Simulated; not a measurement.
# SnSeS: one contact scaled

How do energy and force answer when the Sn1–S3 bond of SnSeS is squeezed or stretched? Methods of the runs shown: LAPW, norm-conserving and crystal datasets. Companion runs by PAW are cited. Its runs: the reference run (LAPW); shortest bond scaled by 1 (norm-conserving); shortest bond scaled by 1.1 (LAPW); shortest bond scaled by 0.94 (LAPW); shortest bond scaled by 0.88 (LAPW); shortest bond scaled by 0.82 (LAPW and crystal datasets).

Program: an electronic-structure code. Level of theory: DFT PBE, with the methods named in each step. These are calculated values, not measurements.

1 further run of the same task is left out (it didn't finish).

### 1 The system as given

The structure is trigonal, space group P3m1 (No. 156). Conventional cell: a = 3.760 Å, b = 3.760 Å, c = 6.364 Å, α = 90.00°, β = 90.00°, γ = 120.00°. Around Sn (site symmetry 3m) lie 3 S at 2.61 Å and 3 Se at 2.69 Å. Se (site symmetry 3m) is surrounded by 3 Sn at 2.69 Å. S (site symmetry 3m) has 3 Sn at 2.61 Å as nearest neighbours.

Coordinates:

```
CELL_PARAMETERS angstrom
3.76020 0.00000 0.00000
-1.88010 3.25643 0.00000
0.00000 0.00000 6.36403
ATOMIC_POSITIONS crystal
Sn 0.33333 0.66667 0.00765
Se 0.00000 0.00000 0.75771
S 0.66667 0.33333 0.23464
```

Atoms are numbered in the order of the input: Sn1, Se2, S3.

### 2 The bond as given, LAPW

Contents of input.yaml:

```yaml
crystal:
  lattice:
    - [3.76020271, 0.0, 0.0]
    - [-1.880101355, 3.2564310702, 0.0]
    - [0.0, 0.0, 6.36402501]
  atoms:
    - { symbol: Sn, position: [0.3333333333, 0.6666666667, 0.00764606] }
    - { symbol: Se, position: [0.0, 0.0, 0.7577104] }
    - { symbol: S, position: [0.6666666667, 0.3333333333, 0.23464454] }
kpoints:
  mp_grid: { grid: [7, 7, 4] }
scf:
  occupations: { method: fermi_dirac, width: 0.03 }
hamiltonian:
  xc: pbe
  pseudopotentials: { kind: all_electron, lapw: { basis_error: 0.001 } }
output:
  forces: true
  stress: true
  eigenvalues: true
  populations: true
```

The run is started by

```
$ dft run input.yaml --threads 1 --pin off --max-ram 3072MiB --backend cpu --events-out ev --progress --plain --runs-dir out
```

Standard output, shortened:

```text
Sn: projections on atomic orbitals take those of the free atom 1s2 2s2 2p6 3s2 3p6 3d10 4s2 4p6 4d10 5s2 5p2, of charge +0.00 (hamiltonian.pseudopotentials.projection_atoms)
Se: projections on atomic orbitals take those of the free atom 1s2 2s2 2p6 3s2 3p6 3d10 4s2 4p4, of charge +0.00 (hamiltonian.pseudopotentials.projection_atoms)
S: projections on atomic orbitals take those of the free atom 1s2 2s2 2p6 3s2 3p4, of charge +0.00 (hamiltonian.pseudopotentials.projection_atoms)
LAPW: plane waves up to 8.213 Å⁻¹, error target 1.0e-3 eV per atom; small_component_spin mean_spin; S in spheres of 1.208 Å, 14 of its electrons in bands, Dirac shells []; Se in spheres of 1.292 Å, 24 of its electrons in bands, Dirac shells []; Sn in spheres of 1.399 Å, 22 of its [...]
Pseudopotentials: kind: all_electron
Pseudopotential: Sn, LAPW, valence charge 22, Koelling and Harmon's equation, gaussian nucleus
Pseudopotential: Se, LAPW, valence charge 24, Koelling and Harmon's equation, gaussian nucleus
Pseudopotential: S, LAPW, valence charge 14, Koelling and Harmon's equation, gaussian nucleus
Functional definition: PBE
[...]
Crystal: 3 atoms, lattice volume = 77.926 Å³
Basis set: ecut = 257.0135398663706 eV, 713 PW (Γ), exchange–correlation at level 2
Bands: 36, of which v1, the nominal top of the filled ones, is band 30 counted from 1 (29 counted from 0)
Symmetry: 6 space group operations
Space group: P3m1 (ITA 156), of the structure as read, at distance tolerance 4.3e-5 Å
k-points: 28 of 196 (time reversal used)
[...]
SCF iter   1: F=—  HF=-245079.206066 eV  |F-HF|=—  |Δ(HF+E_count)|=         —  Δρ=3.05e-2  dr2=1.19e0  ethr=1.98e-3  ⟨swp⟩=2.0  Hψ=6636  notcnv=0
[...]
the basis was enlarged: its passes take 254.7 KiB over the memory plan, 1 of 1 planned eigensolver slots
[...]
SCF iter   9: F=-245078.801171 eV  HF=-245078.801171 eV  |F-HF|=1.20e-7  |Δ(HF+E_count)|=   1.81e-6  Δρ=5.96e-6  dr2=5.09e-8  ethr=9.05e-10  ⟨swp⟩=3.0  Hψ=3161  notcnv=0
[...]
SCF converged after 9 iterations
Free energy (F): -245078.801171 eV
[...]
E sigma→0 (E₀):  -245078.801171 eV
Fermi energy:    8.400831 eV
[...]
--- Forces (eV/Å), atoms counted from 1 ---
  atom   1  Sn     0.00000000     0.00000000     0.02525846
  atom   2  Se     0.00000000     0.00000000    -0.25561885
  atom   3  S      0.00000000    -0.00000000     0.23033398
[...]
--- Stress (GPa, compression-positive) ---
        1.887708      -0.000000       0.000000
        0.000000       1.887708      -0.000000
        0.000000      -0.000000       2.150890
  P = ⅓ Tr σ = 1.9754 GPa (19.754 kbar)
--- Band table (eV; the first three rows and the last of 28) ---
[...]
--- Löwdin populations: 3 sites ---
  site symbol       q [e]
     0     Sn     49.3268
     1     Se     34.2177
     2      S     16.3254
  spilling = 0.001302 (of n_electrons = 100.000000)
```

It took 18 s on 1 thread of Intel Xeon Platinum 8488C (Sapphire Rapids), shared host; peak memory 0.41 GiB.

Result: pressure 1.98 GPa; gap on the k mesh 1.05 eV; largest force 0.256 eV/Å.

### 3 Shortest bond scaled by 1, norm-conserving

input.yaml, as its differences from that of step 2:

```diff
@@ -15,3 +15,3 @@
   xc: pbe
-  pseudopotentials: { kind: all_electron, lapw: { basis_error: 0.001 } }
+  pseudopotentials: { kind: nc }
 output:
```

The run is started by

```
$ dft run input.yaml --threads 1 --pin off --max-ram 3072MiB --backend cpu --events-out ev --progress --plain --runs-dir out
```

Standard output, shortened:

```text
[...]
Pseudopotentials: kind: nc
Pseudopotential: Sn, nc, valence charge 14, recommended cutoff 979.609905 eV (normal), Sn.nc.paw
Pseudopotential: Se, nc, valence charge 16, recommended cutoff 1170.089609 eV (normal), Se.nc.paw
Pseudopotential: S, nc, valence charge 6, recommended cutoff 770 eV (normal), S.nc.paw (PseudoDojo's, or run here from an input of PseudoDojo's: the run reads no file of this project's for it)
[... 1 set-up line as earlier in the session ...]
[...]
Crystal: 3 atoms, lattice volume = 77.926 Å³
Basis set: ecut = 1170.089609 eV, 7103 PW (Γ), exchange–correlation on 90×90×144 points (8 copies of the dense FFT grid, shifted against one another)
Bands: 22, of which v1, the nominal top of the filled ones, is band 18 counted from 1 (17 counted from 0)
[... 2 set-up lines as earlier in the session ...]
[...]
SCF iter   8: F=-5807.403929 eV  HF=-5807.403928 eV  |F-HF|=3.11e-7  |Δ(HF+E_count)|=   3.09e-6  Δρ=1.05e-5  dr2=9.29e-8  ethr=2.78e-10  ⟨swp⟩=10.6  Hψ=4773  notcnv=0
[...]
SCF converged after 8 iterations
Free energy (F): -5807.403929 eV
[...]
E sigma→0 (E₀):  -5807.403929 eV
Fermi energy:    7.212542 eV
[...]
--- Forces (eV/Å), atoms counted from 1 ---
  atom   1  Sn     0.00000000    -0.00000000     0.03119701
  atom   2  Se     0.00000000    -0.00000000    -0.25952634
  atom   3  S      0.00000000     0.00000000     0.22828977
[...]
--- Stress (GPa, compression-positive) ---
        1.893365       0.000000      -0.000000
       -0.000000       1.893365       0.000000
        0.000000       0.000000       2.149719
  P = ⅓ Tr σ = 1.9788 GPa (19.788 kbar)
--- Band table (eV; the first three rows and the last of 28) ---
[... band rows left out ...]
[...]
--- Löwdin populations: 3 sites ---
  site symbol       q [e]
     0     Sn     13.3607
     1     Se     16.1914
     2      S      6.3014
  spilling = 0.004069 (of n_electrons = 36.000000)
```

It took 15 s on 1 thread of Intel Xeon Platinum 8488C (Sapphire Rapids), shared host; peak memory 0.52 GiB.

This run gives: pressure 1.98 GPa; gap on the k mesh 1.05 eV; largest force 0.260 eV/Å.

### 4 Shortest bond scaled by 1.1, LAPW

Contents of input.yaml:

```yaml
crystal:
  lattice:
    - [3.76020271, 0.0, 0.0]
    - [-1.880101355, 3.2564310702, 0.0]
    - [0.0, 0.0, 6.36402501]
  atoms:
    - { symbol: Sn, position: [0.3666666667, 0.6833333333, -0.003703864] }
    - { symbol: Se, position: [0.0, 0.0, 0.7577104] }
    - { symbol: S, position: [0.6333333333, 0.3166666667, 0.245994464] }
kpoints:
  mp_grid: { grid: [7, 7, 4] }
scf:
  occupations: { method: fermi_dirac, width: 0.03 }
hamiltonian:
  xc: pbe
  pseudopotentials: { kind: all_electron, lapw: { basis_error: 0.001 } }
output:
  forces: true
  stress: true
  eigenvalues: true
  populations: true
```

The run is started by

```
$ dft run input.yaml --threads 1 --pin off --max-ram 3072MiB --backend cpu --events-out ev --progress --plain --runs-dir out
```

Standard output, shortened:

```text
Sn: projections on atomic orbitals take those of the free atom 1s2 2s2 2p6 3s2 3p6 3d10 4s2 4p6 4d10 5s2 5p2, of charge +0.00 (hamiltonian.pseudopotentials.projection_atoms)
Se: projections on atomic orbitals take those of the free atom 1s2 2s2 2p6 3s2 3p6 3d10 4s2 4p4, of charge +0.00 (hamiltonian.pseudopotentials.projection_atoms)
S: projections on atomic orbitals take those of the free atom 1s2 2s2 2p6 3s2 3p4, of charge +0.00 (hamiltonian.pseudopotentials.projection_atoms)
LAPW: plane waves up to 8.762 Å⁻¹, error target 1.0e-3 eV per atom; small_component_spin mean_spin; S in spheres of 1.283 Å, 14 of its electrons in bands, Dirac shells []; Se in spheres of 1.234 Å, 24 of its electrons in bands, Dirac shells []; Sn in spheres of 1.327 Å, 22 of its [...]
[... 1 set-up line as earlier in the session ...]
[...]
SCF iter   9: F=-245078.657932 eV  HF=-245078.657932 eV  |F-HF|=3.88e-8  |Δ(HF+E_count)|=   1.08e-6  Δρ=4.77e-6  dr2=3.20e-8  ethr=5.54e-10  ⟨swp⟩=3.0  Hψ=6775  notcnv=0
[...]
SCF converged after 9 iterations
Free energy (F): -245078.657932 eV
[...]
E sigma→0 (E₀):  -245078.657932 eV
Fermi energy:    8.332333 eV
[...]
--- Forces (eV/Å), atoms counted from 1 ---
  atom   1  Sn    -0.60532195    -0.34948279     1.64919893
  atom   2  Se     0.37972860     0.21923641    -0.89765114
  atom   3  S      0.22558764     0.13024308    -0.75154415
[...]
--- Stress (GPa, compression-positive) ---
        2.688019       1.125511      -0.560018
        1.125511       1.388390      -0.323326
       -0.560018      -0.323326       0.950703
  P = ⅓ Tr σ = 1.6757 GPa (16.757 kbar)
--- Band table (eV; the first three rows and the last of 60) ---
[...]
--- Löwdin populations: 3 sites ---
  site symbol       q [e]
     0     Sn     49.3386
     1     Se     34.1808
     2      S     16.3504
  spilling = 0.001301 (of n_electrons = 100.000000)
```

Wall time 40 s (1 thread of Intel Xeon Platinum 8488C (Sapphire Rapids), shared host); peak memory 0.57 GiB.

In short: pressure 1.68 GPa; gap on the k mesh 0.95 eV; largest force 1.791 eV/Å.

### 5 Shortest bond scaled by 0.94, LAPW

input.yaml, as its differences from that of step 4:

```diff
@@ -6,5 +6,5 @@
   atoms:
-    - { symbol: Sn, position: [0.3666666667, 0.6833333333, -0.003703864] }
+    - { symbol: Sn, position: [0.3133333333, 0.6566666667, 0.0144560144] }
     - { symbol: Se, position: [0.0, 0.0, 0.7577104] }
-    - { symbol: S, position: [0.6333333333, 0.3166666667, 0.245994464] }
+    - { symbol: S, position: [0.6866666667, 0.3433333333, 0.2278345856] }
 kpoints:
```

The run is started by

```
$ dft run input.yaml --threads 1 --pin off --max-ram 3072MiB --backend cpu --events-out ev --progress --plain --runs-dir out
```

Standard output, shortened:

```text
Sn: projections on atomic orbitals take those of the free atom 1s2 2s2 2p6 3s2 3p6 3d10 4s2 4p6 4d10 5s2 5p2, of charge +0.00 (hamiltonian.pseudopotentials.projection_atoms)
Se: projections on atomic orbitals take those of the free atom 1s2 2s2 2p6 3s2 3p6 3d10 4s2 4p4, of charge +0.00 (hamiltonian.pseudopotentials.projection_atoms)
S: projections on atomic orbitals take those of the free atom 1s2 2s2 2p6 3s2 3p4, of charge +0.00 (hamiltonian.pseudopotentials.projection_atoms)
LAPW: plane waves up to 8.310 Å⁻¹, error target 1.0e-3 eV per atom; small_component_spin mean_spin; S in spheres of 1.065 Å, 14 of its electrons in bands, Dirac shells []; Se in spheres of 1.306 Å, 24 of its electrons in bands, Dirac shells []; Sn in spheres of 1.386 Å, 22 of its [...]
[... 1 set-up line as earlier in the session ...]
[...]
SCF iter   9: F=-245078.710448 eV  HF=-245078.710448 eV  |F-HF|=7.08e-8  |Δ(HF+E_count)|=   1.31e-6  Δρ=5.52e-6  dr2=4.01e-8  ethr=6.48e-10  ⟨swp⟩=3.0  Hψ=6584  notcnv=0
[...]
SCF converged after 9 iterations
Free energy (F): -245078.710448 eV
[...]
E sigma→0 (E₀):  -245078.710448 eV
Entropy (-TS):   -0.000000 eV (-0.000 meV/atom)
Fermi energy:    8.520408 eV
[...]
--- Forces (eV/Å), atoms counted from 1 ---
  atom   1  Sn     0.64743130     0.37379464    -1.13016443
  atom   2  Se    -0.09826219    -0.05673170     0.03245521
  atom   3  S     -0.54917062    -0.31706380     1.09768526
[...]
--- Stress (GPa, compression-positive) ---
        3.118574       0.366396      -1.157883
        0.366396       2.695496      -0.668504
       -1.157883      -0.668504       3.555100
  P = ⅓ Tr σ = 3.1231 GPa (31.231 kbar)
--- Band table (eV; the first three rows and the last of 60) ---
[...]
--- Löwdin populations: 3 sites ---
  site symbol       q [e]
     0     Sn     49.3144
     1     Se     34.2375
     2      S     16.3141
  spilling = 0.001340 (of n_electrons = 100.000000)
```

Wall time 35 s (1 thread of Intel Xeon Platinum 8488C (Sapphire Rapids), shared host); peak memory 0.53 GiB.

This run gives: pressure 3.12 GPa; gap on the k mesh 0.76 eV; largest force 1.355 eV/Å.

[end of part 1 of 2]
